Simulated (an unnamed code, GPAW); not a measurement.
# Cu3Sn: energy against volume and a worked fit

```
CELL_PARAMETERS angstrom
0.00000 3.08303 3.08303
3.08303 0.00000 3.08303
3.08303 3.08303 0.00000
ATOMIC_POSITIONS crystal
Sn 0.00000 0.00000 0.00000
Cu 0.25000 0.25000 0.25000
Cu 0.75000 0.75000 0.75000
Cu 0.50000 0.50000 0.50000
```

The cell comes from a database or a generator and needn't be the stable form of this composition.

The cell was scaled at fixed shape and fractions and run with GPAW, PAW data sets generated for this functional, cutoff 600 eV; PBEsol, k mesh 8 × 8 × 8 on the cell of 4 atoms, fermi-dirac occupations of 0.05 eV, no spin polarisation, no spin-orbit coupling. Energies are those that the program minimises, any entropy of the smearing included. For a metal such a mesh isn't converged to the digits shown.

```tsv
V (Å³/atom)	energy over the lowest row (meV/atom)
13.7730	0.85
14.0661	0.00
14.3591	3.82
14.6521	?
14.9452	23.27
15.2382	37.93
15.5313	55.37
```

Q: Fit the third-order Birch-Murnaghan form, give V0, B0 and B′, and predict the energy left open.

A: With y = (V0/V)^(2/3), E = E0 + (9 V0 B0/16) [(y - 1)³ B′ + (y - 1)² (6 - 4y)]. Least squares through the rows shown give V0 = 13.9685 Å³/atom, E0 = -0.27 meV, B0 = 127.0 GPa (1 eV/Å³ = 160.218 GPa) and B′ = 5.22, with a largest miss of 0.02 meV. At V = 14.6521 the form with these constants gives 11.74 meV; the run gave 11.75 meV an atom. Other set-ups at this level, from all their volumes (Å³/atom, GPa): unnamed code, all-electron LAPW, scalar-relativistic: V0 13.881, B0 129.2.

The minimum lies at 13.9685 Å³/atom, well below the volume of the cell as listed, so that starting geometry is under tension at this level; it may come from a functional that binds less tightly. The modulus of 127.0 GPa puts the compound much nearer to copper than to soft tin. This is plausible for a copper-rich metal, in which compression raises the kinetic energy of the sp electrons and the overlap repulsion between nearly full Cu 3d shells. Both terms grow steeply as the atoms approach, which gives the positive B′ and a curve that is softer on expansion.

The close match at the omitted volume shows that the curve is smooth, but as an interpolation it is a mild test and says nothing about the accuracy of the functional. Only one row lies on the compressed side of the minimum, so B′ rests largely on the expanded branch and is less secure than V0. The all-electron result is slightly smaller in volume and stiffer, the usual pairing, and the modest gap supports the equilibrium properties found here.

Wall times with 4 atoms in the input: PBEsol equation of state in the unnamed code, 96 s on 2 threads of Arm Neoverse V2. Each time covers all that its run computed. The hosts were shared with other jobs. The unnamed code was a development build.
